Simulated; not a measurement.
## Strain response of GaSb

Method: DFT PBE, scalar-relativistic, plane waves, PAW. (420 eV cutoff, 12×12×8 k-mesh, Gaussian smearing of 0.10 eV, no spin polarisation)

Reference structure (relaxed):

```xyz
4
Lattice="4.3798 0.0000 0.0000 -2.1899 3.7930 0.0000 0.0000 0.0000 7.2162" Properties=species:S:1:pos:R:3 pbc="T T T"
Ga    2.1899    1.2643    3.6107
Ga    0.0000    2.5287    0.0026
Sb    2.1899    1.2643    6.3109
Sb    0.0000    2.5287    2.7028
```

Deformation: biaxial strain in the a-b plane, with the length and tilt of c and the atoms relaxed, all within the symmetry that the strain leaves. Energies are extrapolated to zero smearing. Stress is positive in compression, on the Cartesian axes of the cell above.

```tsv
strain (%)	ΔE (meV/atom)	a (Å)	b (Å)	c (Å)	σxx (GPa)	σyy (GPa)	σzz (GPa)
-3.0	19.4	4.248	4.248	7.300	3.69	3.69	0.00
-2.0	?	4.292	4.292	?	?	?	?
-1.0	2.0	4.336	4.336	7.244	1.11	1.11	0.00
+0.0	0.0	4.380	4.380	7.216	-0.02	-0.02	0.02
+1.0	2.1	4.424	4.424	7.192	-1.05	-1.05	0.00
+2.0	7.9	4.467	4.467	7.167	-1.98	-1.98	0.01
+3.0	?	4.511	4.511	?	?	?	?
```

Task: Fill in the row at -2.0 %.

Result: ΔE 8.4 meV/atom; c 7.270 Å; σxx 2.36 GPa; σyy 2.36 GPa; σzz 0.00 GPa.

Task: Fill in the row at +3.0 %.

Result: ΔE 17.0 meV/atom; c 7.145 Å; σxx -2.83 GPa; σyy -2.83 GPa; σzz 0.00 GPa.

This wurtzite form isn't the usual stable structure of the compound.

Wall time of the runs with 4 atoms in the input, where recorded: PBE single point, 40 s on one thread of Arm Neoverse V2; PBE cell relaxation (6 runs), 2.6 to 4.2 min each on one thread of Arm Neoverse V1. The times give a sense of scale, and aren't a controlled comparison. The hosts were shared with other jobs. The program was a development build.
